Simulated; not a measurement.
# TlF: from the listed structure to its properties

One table from this session's results is given with a row withheld; the runs are named, their logs left out.

Program: an electronic-structure code. Level of theory: DFT r2SCAN, scalar-relativistic, plane waves, PAW. These are calculated values, not measurements.

## Starting point

It takes space group I4/mmm (No. 139, tetragonal). The conventional cell has a = 3.804 Å, b = 3.804 Å, c = 6.120 Å, α = 90.00°, β = 90.00°, γ = 90.00°. Tl (site symmetry 4/mmm) has 6 F at 2.69 to 3.06 Å as nearest neighbours. F (site symmetry 4/mmm) has 6 Tl at 2.69 to 3.06 Å as nearest neighbours.

Structure file:

```cif
data_structure
_symmetry_space_group_name_H-M 'P 1'
_symmetry_Int_Tables_number 1
_cell_length_a 4.0742
_cell_length_b 4.0742
_cell_length_c 4.0742
_cell_angle_alpha 124.341
_cell_angle_beta 124.341
_cell_angle_gamma 82.633
_cell_volume 44.28
loop_
_atom_site_label
_atom_site_type_symbol
_atom_site_fract_x
_atom_site_fract_y
_atom_site_fract_z
_atom_site_occupancy
Tl1 Tl 0.00000 0.00000 0.00000 1
F1 F 0.50000 0.50000 0.00000 1
```

The structure comes from the Crystallography Open Database.

Set-up of the first run:

(A quick probe on a coarse mesh, which set the mesh and smearing, is not shown.)

File input.yaml:

```yaml
crystal:
  lattice:
    - [-1.902, 1.902, 3.06]
    - [1.902, -1.902, 3.06]
    - [1.902, 1.902, -3.06]
  atoms:
    - { symbol: Tl, position: [0.0, 0.0, 0.0] }
    - { symbol: F, position: [0.5, 0.5, 0.0] }
basis:
  ecutwfc: 500
kpoints:
  mp_grid: { grid: [10, 10, 10] }
hamiltonian:
  xc: r2scan
scf:
  occupations: { method: gaussian, width: 0.02 }
output:
  forces: true
  stress: true
  eigenvalues: true
  write_density: true
  write_potential: true
  elf: true
  volumetric_format: npy
relax:
  adjacent_minimum: "off"
  f_tol: 0.005
  max_steps: 80
  cell: { stress_tol: 0.05 }
```

Launch:

```sh
> dft run input.yaml --threads 1 --pin off --max-ram 2560MiB --backend cpu --events-out ev --progress --plain --runs-dir out
```

Among the steps run: The relaxation; Static run: bands, density of states and charges; Seeking the band edges over the whole zone; Eigenvalues a small step from each edge; Volume × 0.97; Point at V/V0 = 1.03; Point at V/V0 = 0.94; The cell scaled to 1.06 of its volume.

One of the session's tables, all rows but one given; the rest of the session is left out.

It belongs to the step «Equation of state». 

| volume (Å³/atom) | energy above the lowest point (meV/atom) | pressure (GPa) | gap on the mesh (eV) |
| --- | --- | --- | --- |
| 20.268 | 10.6 | 2.81 | 2.15 |
| 20.915 | 2.5 | 1.28 | 2.27 |
| 21.562 | 0.0 | -0.01 | 2.38 |
| 22.209 | ? | ? | ? |
| 22.855 | 8.4 | -1.97 | 2.57 |

Estimate the missing values for volume (Å³/atom) = 22.209.

Worked estimate for «energy above the lowest point (meV/atom)». A straight line through the neighbours (21.562, 0.0) and (22.855, 8.4) gives 0.0 + (8.4 − 0.0) × (22.209 − 21.562) / (22.855 − 21.562) = 4.2; a parabola fitted to 3 rows on both sides gives 2.0.

**Answer.** energy above the lowest point (meV/atom): 2.2; pressure (GPa): -1.08; gap on the mesh (eV): 2.48. In «energy above the lowest point (meV/atom)» the line misses by +2.0 and the parabola by -0.2.

Limits of these values: The start is a reported cell, which holds thermal expansion that this zero-temperature run lacks.

Timing: 9 of the runs behind this (inputs of 2 atoms) needed 3.2 to 44 s of wall time each (median 13 s), on one thread (processor not recorded). For example: r2SCAN fixed-volume relaxation (4 runs), 13 to 14 s each; r2SCAN single point (2 runs), 3.2 to 29 s each; r2SCAN cell relaxation, 44 s. The times give a sense of scale, and aren't a controlled comparison. The program was a development build.
